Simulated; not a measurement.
# HfN (Fm-3m): further runs, part 2 of 2

Earlier steps stand in the parts before.

## 5. Relaxation of cell and atoms, LDA+U

Input file input.yaml:

```yaml
crystal:
  lattice:
    - [0.0, 2.256, 2.256]
    - [2.256, 0.0, 2.256]
    - [2.256, 2.256, 0.0]
  atoms:
    - { symbol: Hf, position: [0.0, 0.0, 0.0] }
    - { symbol: "N", position: [0.5, 0.5, 0.5] }
kpoints:
  mp_grid: { grid: [10, 10, 10] }
scf:
  occupations: { method: fermi_dirac, width: 0.05 }
hamiltonian:
  xc: lda
  pseudopotentials: { kind: all_electron, lapw: { basis_error: 0.001 } }
  hubbard:
    sites: [{ species: Hf, l: d, u_eff: 2 }]
    double_counting: fll
    projectors: ortho-atomic
output:
  forces: true
  stress: true
  hubbard: {}
relax:
  f_tol: 0.01
  max_steps: 60
  cell: {}
```

Potentials or basis: all-electron LAPW, scalar-relativistic.

On the command line:

```bash
$ dft run input.yaml --threads 1 --pin off --max-ram 3072MiB --backend cpu --events-out ev --progress --plain --runs-dir out
```

The program printed:

```text
Warning: RAYON_NUM_THREADS=1 ignored (pool sized by the plan → 1); use --threads N
The last accepted step is kept in <dir> (removed where the run ends without a failure and the disk answers)
Hf: projections on atomic orbitals take those of the free atom 1s2 2s2 2p6 3s2 3p6 3d10 4s2 4p6 4d10 4f14 5s2 5p6 5d2 6s2, of charge +0.00 (hamiltonian.pseudopotentials.projection_atoms)
N: projections on atomic orbitals take those of the free atom 1s2 2s2 2p3, of charge +0.00 (hamiltonian.pseudopotentials.projection_atoms)
LAPW: plane waves up to 9.822 Å⁻¹, error target 1.0e-3 eV per atom; small_component_spin mean_spin; N in spheres of 0.921 Å, 7 of its electrons in bands, Dirac shells []; Hf in spheres of 1.268 Å, 42 of its electrons in bands, Dirac shells [] (how accurate: hamiltonian.pseudopotentials.lapw.basis_error, Limitations)
Engine: dft, aarch64-unknown-linux-gnu
Pseudopotentials: kind: all_electron
Pseudopotential: Hf, LAPW, valence charge 42, lapw/all_electron/scalar/gaussian/Hf, Koelling and Harmon's equation, gaussian nucleus
Pseudopotential: N, LAPW, valence charge 7, lapw/all_electron/scalar/gaussian/N, Koelling and Harmon's equation, gaussian nucleus
Functional definition: SPW92
  exchange = slater_x
  correlation = pw_c
Crystal: 2 atoms, lattice volume = 22.964 Å³
Basis set: ecut = 367.5605755975445 eV, 339 PW (Γ), exchange–correlation at level 2
[... 95 lines left out ...]
  k-point 0: bands = ["-349.5297", "-348.8481", "-348.8481", "-348.8481", "-177.2312", "-177.2312", "-177.2283", "-177.2283", "-177.2283", "-38.2681", "-6.6555", "-6.6555", "-6.6555", "7.1118", "11.7462", "11.7462", "11.7462", "11.7822", "11.8888", "11.8888", "11.8888", "21.6730", "21.6730", "21.6730", "24.3517", "24.3517", "24.3517", "26.6072", "26.7594", "26.7594"]
  k-point 1: bands = ["-349.5297", "-348.8481", "-348.8481", "-348.8481", "-177.2312", "-177.2312", "-177.2283", "-177.2283", "-177.2283", "-38.2613", "-6.7649", "-6.6645", "-6.6645", "7.3518", "11.7487", "11.7552", "11.7552", "11.7877", "11.8812", "11.8812", "11.8891", "20.7477", "21.1145", "21.1145", "24.5939", "24.6884", "24.6884", "27.2969", "27.5061", "27.5061"]
  k-point 2: bands = ["-349.5297", "-348.8481", "-348.8481", "-348.8481", "-177.2312", "-177.2312", "-177.2283", "-177.2283", "-177.2283", "-38.2411", "-7.0405", "-6.6880", "-6.6880", "7.9936", "11.7646", "11.7794", "11.7794", "11.8036", "11.8626", "11.8626", "11.8899", "19.0615", "20.0863", "20.0863", "24.9868", "25.5275", "25.5275", "28.7338", "29.1951", "29.1951"]
  k-point 46: bands = ["-349.5282", "-348.8481", "-348.8481", "-348.8481", "-177.2312", "-177.2312", "-177.2283", "-177.2283", "-177.2283", "-38.1747", "-7.3376", "-7.1752", "-7.0207", "8.9522", "11.8014", "11.8108", "11.8153", "11.8379", "11.8399", "11.8661", "11.9074", "18.6292", "19.1033", "19.2675", "24.6779", "27.0841", "30.2732", "30.4157", "31.0731", "34.7350"]
Occupation matrices written to <dir>
--- Relaxed structure (4 steps of the walk, 4 accepted, 1 SCFs on fresh bases) ---
  F+E_penalty+E_count = -411487.80217121 eV   max|allowed force component| = 3.944e-31 eV/Å   (the final SCF, on the basis selected at the relaxed cell)
  cell:  # Å, volume = 22.5223 Å³
    - [-1.49039631962196e-33, 2.2414409383642333, 2.2414409383642333]
    - [2.2414409383642333, 2.420301715625405e-34, 2.2414409383642333]
    - [2.2414409383642333, 2.2414409383642333, -7.388289447698604e-34]
  atoms:
    - { symbol: Hf, position: [-1.778525731740299e-36, 1.3338942988050539e-36, 2.4454728811430534e-36] }
    - { symbol: N, position: [0.5, 0.5, 0.5] }
--- Occupation matrices: 1 shell (run DFT+U table (ortho-atomic); ε = 4.78e-3) ---
  Hf0 d_5D: site group Oh (m-3m)
  Hf0 d_5D -      Tr n = 1.4559  λ = 0.280 0.280 0.298 0.298 0.298  [2× z2 0.50 (Eg 1.00) Eg(1.00) | 3× xz 0.33 (T2g 1.00) T2g(1.00)]
  Tr n, λ and their labels are of the run-group-symmetrised matrices; stabiliser: 96 of 96 elements of G0×{1,Θ} (closed), max defect 1.4e-15 at τ = 1.0e-3
```

occupations.tsv:

```text
# site	symbol	l	channel	k	occupation	cluster	real_ylm_label	real_ylm_weight	cubic_label	cubic_weight	pseudocubic_irrep	site_irrep	w_site_irrep	cell_site_irrep	w_cell_site_irrep
# projection_atom_Hf: 1s2 2s2 2p6 3s2 3p6 3d10 4s2 4p6 4d10 4f14 5s2 5p6 5d2 6s2
# projection_atom_N: 1s2 2s2 2p3
# site_irrep/w_site_irrep = the cluster's dominant irrep under the shell's site group (Mulliken, in the setting of the per-shell frame z, x; double-valued rows on a spinor block under rep=spin_orbital) and its weight, the cluster's purity; - without a site group
[... 9 lines left out ...]
0	Hf	2_5D	-	1	0.280285	0	z2	0.5000	z2	0.5000	Eg	Eg	1.0000	-	-
0	Hf	2_5D	-	2	0.298429	1	xz	0.3333	xz	0.3333	T2g	T2g	1.0000	-	-
0	Hf	2_5D	-	3	0.298429	1	xz	0.3333	xz	0.3333	T2g	T2g	1.0000	-	-
0	Hf	2_5D	-	4	0.298429	1	xz	0.3333	xz	0.3333	T2g	T2g	1.0000	-	-
# Tr n = 1.455858
```

Run time: 60 s. Hardware: 1 thread of Arm Neoverse V1, shared host; peak memory 0.38 GiB.

Results:

```
Free energy                            : -411487.8022 eV
Relaxed volume                         : 11.26 Å³/atom
Relaxed cell                           : a = 3.170 Å, b = 3.170 Å, c = 3.170 Å, α = 60.00°, β = 60.00°, γ = 60.00°
Space group after relaxing (to 0.05 Å) : Fm-3m (No. 225)
Energy gained by relaxing              : 3.8 meV/atom
Ionic steps                            : 5
Pressure after relaxing                : 0.0 GPa
Band gap on the k mesh                 : none (metal or under the smearing width)
```

Step by step:
```
step  energy change (eV)  largest force (eV/Å)  volume (Å³)
   1              0.0000                0.0000        22.96
   2             -0.0056                0.0000        22.30
   3             -0.0076                0.0000        22.53
   4             -0.0076                0.0000        22.52
   5             -0.0076                0.0000        22.52
```

Final structure:
```
CELL_PARAMETERS angstrom
0.00000 2.24144 2.24144
2.24144 0.00000 2.24144
2.24144 2.24144 0.00000
ATOMIC_POSITIONS crystal
Hf 0.00000 0.00000 0.00000
N 0.50000 0.50000 0.50000
```

Levels at points of the mesh, in eV from the Fermi level:
```
             k point  band 23  band 24  band 25  band 26  band 27  band 28
  (0.00, 0.00, 0.00)    -3.09    -3.09    -0.41    -0.41    -0.41     1.85
 (0.00, 0.00, -0.50)    -6.39    -6.39     3.25     3.75     3.75     4.34
(0.00, -0.50, -0.50)    -3.92    -3.79    -3.79     4.19     5.64     5.64
```

Caveat: U is the effective U less J, on atomic orbitals that reach past the spheres; U without spin polarisation on a metal has little footing. Spin-orbit coupling is left out, which matters for the levels of Hf.

## 6. Relaxation of cell and atoms, LDA+U

input.yaml: that of step 5 with these lines changed.

```diff
@@ -16,3 +16,3 @@
   hubbard:
-    sites: [{ species: Hf, l: d, u_eff: 2 }]
+    sites: [{ species: Hf, l: d, u_eff: 3 }]
     double_counting: fll
```

Potentials or basis: all-electron LAPW, scalar-relativistic.

On the command line:

```bash
$ dft run input.yaml --threads 1 --pin off --max-ram 3072MiB --backend cpu --events-out ev --progress --plain --runs-dir out
```

Run time: 51 s. Hardware: 1 thread of Arm Neoverse V1, shared host; peak memory 0.38 GiB.

It converged, with:

```yaml
Free_energy: -411486.7741 eV
Relaxed_volume: 11.32 Å³/atom
Relaxed_cell: a = 3.175 Å, b = 3.175 Å, c = 3.175 Å, α = 60.00°, β = 60.00°, γ = 60.00°
Space_group_after_relaxing_to_0.05_Å: Fm-3m (No. 225)
Energy_gained_by_relaxing: 2.1 meV/atom
Ionic_steps: 4
Pressure_after_relaxing: 0.0 GPa
Band_gap_on_the_k_mesh: none (metal or under the smearing width)
```

Step by step:
```
step  energy change (eV)  largest force (eV/Å)  volume (Å³)
   1              0.0000                0.0000        22.96
   2             -0.0031                0.0000        22.48
   3             -0.0041                0.0000        22.64
   4             -0.0041                0.0000        22.64
```

Final structure:
```xyz
2
Lattice="0.0000 2.2454 2.2454 2.2454 0.0000 2.2454 2.2454 2.2454 0.0000" Properties=species:S:1:pos:R:3 pbc="T T T"
Hf    0.0000    0.0000    0.0000
N     2.2454    2.2454    2.2454
```

Levels at points of the mesh, in eV from the Fermi level:
```tsv
k point	band 21	band 22	band 23	band 24	band 25	band 26	band 27	band 28	band 29	band 30
(0.00, 0.00, 0.00)	-13.11	-3.17	-3.17	-3.17	-0.38	-0.38	-0.38	1.66	2.03	2.03
(0.00, 0.00, -0.50)	-12.89	-9.18	-6.39	-6.39	3.20	3.73	3.73	4.15	8.96	8.96
(0.00, -0.50, -0.50)	-13.13	-5.72	-3.89	-3.89	-3.86	4.21	5.61	5.61	5.66	7.62
```

Caveat: U is the effective U less J, on atomic orbitals that reach past the spheres; U without spin polarisation on a metal has little footing. LDA usually gives volumes a few per cent too small.

## 7. The runs side by side

| task | level | U | cell | cutoff (eV) | gap on the mesh (eV) | pressure (GPa) | relaxed volume (Å³/atom) |
| --- | --- | --- | --- | --- | --- | --- | --- |
| single point | PBE | - | strain = -0.01 | 344 | none | 6.7 | - |
| single point | PBE | - | strain = 0.01 | 344 | none | 6.7 | - |
| relaxation of cell and atoms | LDA | - | relaxed | - | - | 0.0 | 11.15 |
| relaxation of cell and atoms | LDA+U | Hf d U = 2 eV | relaxed | - | none | 0.0 | 11.26 |
| relaxation of cell and atoms | LDA+U | Hf d U = 3 eV | relaxed | - | none | 0.0 | 11.32 |

Alike in all rows: potentials or basis all-electron LAPW, scalar-relativistic; no spin polarisation; k mesh 10 × 10 × 10; smearing fermi-dirac 0.05 eV; basis error allowed 0.001 eV/atom.

Caveats: U is the effective U less J, on atomic orbitals that reach past the spheres (some runs); U without spin polarisation on a metal has little footing (some runs).

Compare energies only between runs with the same functional and basis.
